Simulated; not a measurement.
Set up this calculation in the unnamed code, as the native input.

| Property | Result |
| --- | --- |
| Task | single point |
| Functional | LDA |
| Potentials or basis | all-electron LAPW, scalar-relativistic |
| Cutoff | 219 eV (chosen from the basis error) |
| Basis error allowed | 0.001 eV/atom |
| k mesh | 8 × 8 × 8 |
| Occupations | gaussian, width 0.02 eV |
| Spin | no spin polarisation |

The system is AlP.

```
P Al
1.0
     0.00000    2.72550    2.72550
     2.72550    0.00000    2.72550
     2.72550    2.72550    0.00000
P Al
1 1
Cartesian
  1.3627 1.3627 1.3627
  0.0000 0.0000 0.0000
```

The cell isn't the ideal one: the cell as VASP's run set it.

The input as run:

input.yaml

```yaml
crystal:
  lattice:
    - [0.0, 2.7255, 2.7255]
    - [2.7255, 0.0, 2.7255]
    - [2.7255, 2.7255, 0.0]
  atoms:
    - { symbol: P, position: [0.25, 0.25, 0.25] }
    - { symbol: Al, position: [0.0, 0.0, 0.0] }
kpoints:
  mp_grid: { grid: [8, 8, 8] }
scf:
  occupations: { method: gaussian, width: 0.02 }
hamiltonian:
  xc: lda
  pseudopotentials: { kind: all_electron, lapw: { basis_error: 0.001 } }
output:
  forces: true
  stress: true
  eigenvalues: true
```

Potentials or basis: all-electron LAPW, scalar-relativistic.

The run is started by

```bash
$ dft run input.yaml --threads 1 --pin off --max-ram 3072MiB --backend cpu --events-out ev --progress --plain --runs-dir out
```

It gave:

- Pressure: -0.9 GPa
- Band gap on the k mesh: 1.44 eV, indirect (least direct gap 3.14 eV)

It took 6.6 s on 1 thread of Intel(R) Xeon(R) Processor @ 2.70GHz, with other jobs on the host, peak memory 0.25 GiB.
